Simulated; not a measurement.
Cell and atoms are relaxed with the symmetry kept. Start:

```cif
data_structure
_symmetry_space_group_name_H-M 'P-3m1'
_symmetry_Int_Tables_number 164
_cell_length_a 3.5032
_cell_length_b 3.5032
_cell_length_c 5.9769
_cell_angle_alpha 90.000
_cell_angle_beta 90.000
_cell_angle_gamma 120.000
_cell_volume 63.52
loop_
_atom_site_label
_atom_site_type_symbol
_atom_site_symmetry_multiplicity
_atom_site_Wyckoff_symbol
_atom_site_fract_x
_atom_site_fract_y
_atom_site_fract_z
_atom_site_occupancy
Li1 Li 1 b 0.00000 0.00000 0.50000 1
Cr1 Cr 1 a 0.00000 0.00000 0.00000 1
S1 S 2 d 0.33333 0.66667 0.22183 1
```

Method: DFT PBEsol, scalar-relativistic, plane waves, PAW.

Cutoff 420 eV; k points 9×9×6 on the computed 4-atom cell (Γ-centred); Gaussian smearing, width 0.02 eV; collinear spin from starting moments 0 2.96 0 0 μB.

**Question.** What does it relax to?

**Answer.** The volume falls by 0.66 Å³/atom to 15.22 Å³/atom, and the energy falls by 7.4 meV/atom. The cell ends with a moment of 3.00 μB (only this magnetic start was tried). Final structure:
```cif
data_structure
_symmetry_space_group_name_H-M 'P 1'
_symmetry_Int_Tables_number 1
_cell_length_a 3.4548
_cell_length_b 3.4548
_cell_length_c 5.8913
_cell_angle_alpha 90.000
_cell_angle_beta 90.000
_cell_angle_gamma 120.000
_cell_volume 60.90
loop_
_atom_site_label
_atom_site_type_symbol
_atom_site_fract_x
_atom_site_fract_y
_atom_site_fract_z
_atom_site_occupancy
Li1 Li 0.00000 0.00000 0.50000 1
Cr1 Cr 0.00000 0.00000 0.00000 1
S1 S 0.33333 0.66667 0.22215 1
S2 S 0.66667 0.33333 0.77785 1
```

 The cell holds one magnetic atom, so it can only be ferromagnetic; an antiferromagnetic order may lie lower.

Cost: 1 run of about 0.94 core-minutes, on Arm Neoverse V1 (shared hosts).